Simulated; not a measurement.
## GaSb: what symmetry allows forces and stress to be

```
CELL_PARAMETERS angstrom
-1.57384 2.89120 2.80683
1.57384 -2.89120 2.80683
1.57384 2.89120 -2.80683
ATOMIC_POSITIONS crystal
Ga 0.04320 0.04320 0.00000
Sb 0.45680 0.45680 0.00000
```

Method: DFT PBE, scalar-relativistic, plane waves, PAW.

Cutoff 420 eV; k points 16×16×16 on the computed 2-atom cell (Γ-centred); Gaussian smearing, width 0.10 eV; no spin polarisation.

This distorted cell has space group Imm2, with 4 operations.

Q: Without a calculation: in which directions can each atom feel a force?

A: A force must be left unchanged by every operation that keeps its atom in place, so it lies in the space that those operations leave fixed. Atoms that the group maps onto each other feel forces of one size.
| atom | site symmetry | operations at the site | equivalent to atom | allowed force (Cartesian) |
| --- | --- | --- | --- | --- |
| Ga1 | mm2 | 4 | 1 | along (0.00, 0.00, 1.00) |
| Sb2 | mm2 | 4 | 2 | along (0.00, 0.00, 1.00) |

That leaves 2 independent force components of 6, tied by 1 condition that the forces sum to zero, so 1 remains. A relaxation in this cell that keeps the symmetry moves the atoms in these directions alone.

Q: And the stress tensor?

A: It must be invariant under the point group, which leaves 3 independent components: yz, xz, xy vanish.

Q: Do the computed values obey this?

A: Yes. Forces (eV/Å):
```
Ga1  0.000  0.000 -4.403
Sb2  0.000  0.000  4.403
```

Stress (GPa, compression positive, xx yy zz yz xz xy): -1.79 -5.80 25.90 0.00 0.00 0.00. The program imposes the same operations on density, forces and stress, so this confirms the analysis and is no independent test of the calculation.

This form isn't the usual stable structure of the compound.

The PBE single point behind this (2 atoms in its input) needed 1.8 min on one thread (processor not recorded). Command: `dft run input.yaml --threads 1 --pin off --max-ram 1331MiB --backend cpu --events-out ev --progress --plain --runs-dir out`. The program was a development build.
